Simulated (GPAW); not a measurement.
Runs of GPAW 26.7.0 on HfS2. Symmetry: P-3m1, No. 164, trigonal system. The conventional cell has a = 3.640 Å, b = 3.640 Å, c = 6.056 Å, α = 90.00°, β = 90.00°, γ = 120.00°. Hf (site symmetry -3m) is surrounded by 6 S at 2.54 Å. S (site symmetry 3m) has 3 Hf at 2.54 Å as nearest neighbours. The cell is a database's computed one.

```csv
task,level,potentials or basis,spin,cell,k mesh,cutoff (eV),eigensolver,maxiter,optimizer,fmax,max steps,other keys,mesh quality,gap on the mesh (eV),pressure (GPa),V0 of scaled cells (Å³/atom),B0 (GPa),largest force (eV/Å)
relaxation of cell and atoms,OLYP+D3,"PAW data sets generated in the run's folder for this functional, pw",off,relaxed,6 × 6 × 3,600,davidson,150,FIRE,0.02 eV/Å,100,-,not flagged,0.98,0.0,-,-,0.02
equation of state,vdW-DF-cx,"GPAW PAW data sets (gpaw-data 1.2.1), pw",off,as given,6 × 6 × 3,600,-,150,-,-,-,-,not flagged,-,-,23.19,97,-
single point,HSE03,"GPAW PAW data sets (gpaw-data 1.2.1), pw",off,as given,4 × 4 × 2,450,-,60,-,-,-,-,coarse,(d),-,-,-,-
phonons,RPBE+D3(BJ),"the program's PAW data sets (release 1.2.1) made for this functional, pw",off,relaxed,8 × 8 × 5,590,-,75,-,-,-,"several, not listed",not flagged,none,0.0,-,-,-
band structure,LDA,"JTH PAW 2.0, LDA, pw",off,as given,6 × 6 × 3,600,-,150,-,-,-,-,not flagged,1.12,-4.7,-,-,0.29
equation of state,BEEF-vdW,"GPAW PAW data sets (gpaw-data 1.2.1), pw",off,as given,6 × 6 × 3,600,-,150,-,-,-,-,not flagged,-,-,23.78,(c),-
band structure,vdW-DF,"GPAW PAW data sets (gpaw-data 1.2.1), pw","SOC, no magnetisation",as given,6 × 6 × 3,600,-,150,-,-,-,-,not flagged,(a),-,-,-,0.65
relaxation of cell and atoms,AM05+D4,"PAW data sets generated in the run's folder for this functional, pw",off,relaxed to 5 GPa,6 × 6 × 3,600,-,150,BFGS,0.02 eV/Å,60,-,not flagged,(b),5.0,-,-,-
```

Alike in all rows: smearing fermi-dirac 0.05 eV.

Estimate the missing entries.

(a) 1.29; (b) 0.33; (c) 92; (d) 2.07.

Caveats: some runs use coarse meshes; spin-orbit coupling is left out, which moves the levels of the heavy elements (some runs); the PAW data sets were made with another functional, which shifts forces and pressure a little (some runs); the real-space grid changes only in steps as the cell moves (some runs); an odd mesh through Γ misses points on the zone boundary, where band edges often lie (some runs); the cell was scaled at fixed shape and fractional positions, which overstates the stiffness of a crystal with free parameters, most of all of layers and chains (some runs); the volume moved by over 15 % at a fixed basis, so the end points are rough (some runs); exact exchange converges slowly with the k mesh, and this mesh is small (some runs).

A k mesh can miss the band edges, and rows without SOC leave out spin-orbit coupling on Hf.

A gap of «none» marks a metal or a gap under the smearing width.

Runs at the PBE level aren't shown here.

Run times: 8 timed runs behind this needed 89 s to 27 min of wall time each (median 3.5 min), on one thread of various AMD EPYC, Arm Neoverse and Intel Xeon processors. Of these: vdW-DF band structure (3 atoms), 89 s; vdW-DF-cx equation of state (3 atoms), 1.7 min; BEEF-vdW equation of state (3 atoms), 2.5 min; AM05+D4 cell relaxation (3 atoms), 4.4 min; RPBE+D3(BJ) phonon run, 17 min; HSE03 single point (3 atoms), 27 min. Each time covers all that its run computed. The hosts were shared, so the times are rough.
